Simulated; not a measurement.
## BaAlSi under strains and displacements

The calculation used DFT PBEsol, scalar-relativistic, plane waves, PAW.

Settings: cutoff 420 eV, Γ-centred mesh 9×9×8 on the computed 3-atom cell, Gaussian smearing of 0.10 eV; no spin polarisation.

Reference cell:

```
CELL_PARAMETERS angstrom
4.30761 0.00000 0.00000
-2.15381 3.73050 0.00000
0.00000 0.00000 5.22585
ATOMIC_POSITIONS crystal
Ba 0.00000 0.00000 0.00000
Al 0.66667 0.33333 0.50000
Si 0.33333 0.66667 0.50000
```

Each variant moves atoms of this cell by the vectors given, if any (Å), and then applies a symmetric strain (tensor components, Cartesian axes). The reference cell isn't relaxed at this level. Energies are per atom at zero smearing, counted from the lowest variant. Pressure is positive in compression.

1. strain (xx yy zz yz xz xy, %) 3.71 3.71 0.71 0.00 0.00 0.00; moves: Ba1 (0.000, 0.000, 0.027); Al2 (0.000, 0.000, -0.083); Si3 (0.000, 0.000, 0.056)
2. strain (xx yy zz yz xz xy, %) 3.64 3.64 6.64 0.00 0.00 0.00; moves: Ba1 (0.000, 0.000, -0.250); Al2 (0.000, 0.000, -0.091); Si3 (0.000, 0.000, 0.341)
3. strain (xx yy zz yz xz xy, %) 7.13 7.13 -1.87 0.00 0.00 0.00; moves: Ba1 (0.000, 0.000, -0.115); Al2 (0.000, 0.000, -0.232); Si3 (0.000, 0.000, 0.347)

| result | ΔE (meV/atom) | P (GPa) | largest force (eV/Å) |
| --- | --- | --- | --- |
| A | 0.0 | -5.03 | 0.15 |
| B | 98.3 | -5.02 | 0.57 |
| C | 109.2 | -5.71 | 0.56 |

Which variant gave which result?

A is 1, B is 2, C is 3.

Run times: 3 timed runs behind this (PBEsol single point; inputs of 3 atoms) took 6.9 to 7.3 s of wall time each, on one thread (processor not recorded). The program was a development build.
